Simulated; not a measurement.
The system is CaF3.

```
CELL_PARAMETERS angstrom
-1.89941 1.89941 3.22268
1.89941 -1.89941 3.22268
1.89941 1.89941 -3.22268
ATOMIC_POSITIONS crystal
Ca 0.00000 0.00000 0.00000
F 0.50000 0.50000 0.00000
F 0.25000 0.75000 0.50000
F 0.75000 0.25000 0.50000
```

The cell comes from a database or a generator and needn't be the stable form of this composition.

```yaml
Program: an electronic-structure code
Task: relaxation of cell and atoms
Functional: PBEsol
Potentials_or_basis: built-in PAW
Cutoff: "420 eV (not typed: the program's choice for these potentials)"
k_mesh: 10 × 10 × 10
Occupations: fermi-dirac, width 0.05 eV
Spin: no spin polarisation
```

At the start: volume 11.63 Å³/atom.

Question: Where does the relaxation end?

Answer: It ends after 10 steps and the volume is 11.13 Å³/atom (-4.3 %); space group I4/mmm (No. 139, to 0.05 Å).

Step by step:
```
step  energy change (eV)  largest force (eV/Å)  volume (Å³)
   1              0.0000                0.0000        46.51
   2             -0.0341                0.0000        44.64
   3             -0.0353                0.0000        44.58
   4             -0.0358                0.0000        44.63
   5             -0.0356                0.0000        44.66
   6             -0.0291                0.0000        44.66
   7             -0.0303                0.0000        44.51
   8             -0.0297                0.0000        44.51
   9             -0.0297                0.0000        44.51
  10             -0.0297                0.0000        44.51
```

Final structure:
```yaml
crystal:
  lattice:
    - [-1.90651, 1.90651, 3.06142]
    - [1.90651, -1.90651, 3.06142]
    - [1.90651, 1.90651, -3.06142]
  atoms:
    - { symbol: Ca, position: [0.00000, 0.00000, 0.00000] }
    - { symbol: F, position: [0.50000, 0.50000, 0.00000] }
    - { symbol: F, position: [0.25000, 0.75000, 0.50000] }
    - { symbol: F, position: [0.75000, 0.25000, 0.50000] }
```

Caveat: the plane-wave basis is chosen anew once the cell has moved, so the energies of steps on either side of that aren't comparable; the pressure holds a Pulay correction of +0.9 GPa for the finite cutoff; an odd number of electrons without spin polarisation forces a metal; a magnetic or distorted state may lie lower; the PAW data sets come from PBE, with cores solved anew for the run's functional, which leaves a small shift of forces and pressure.

Cost: the PBEsol cell relaxation behind this (4 atoms in its input) took 47 s on 2 threads of Arm Neoverse N1, with a peak memory of 0.38 GiB. The command was `dft run input.yaml --threads 2 --pin off --max-ram 5632MiB --backend cpu --events-out ev --progress --plain --runs-dir out`. The host was shared, so the time is rough. The program was a development build.
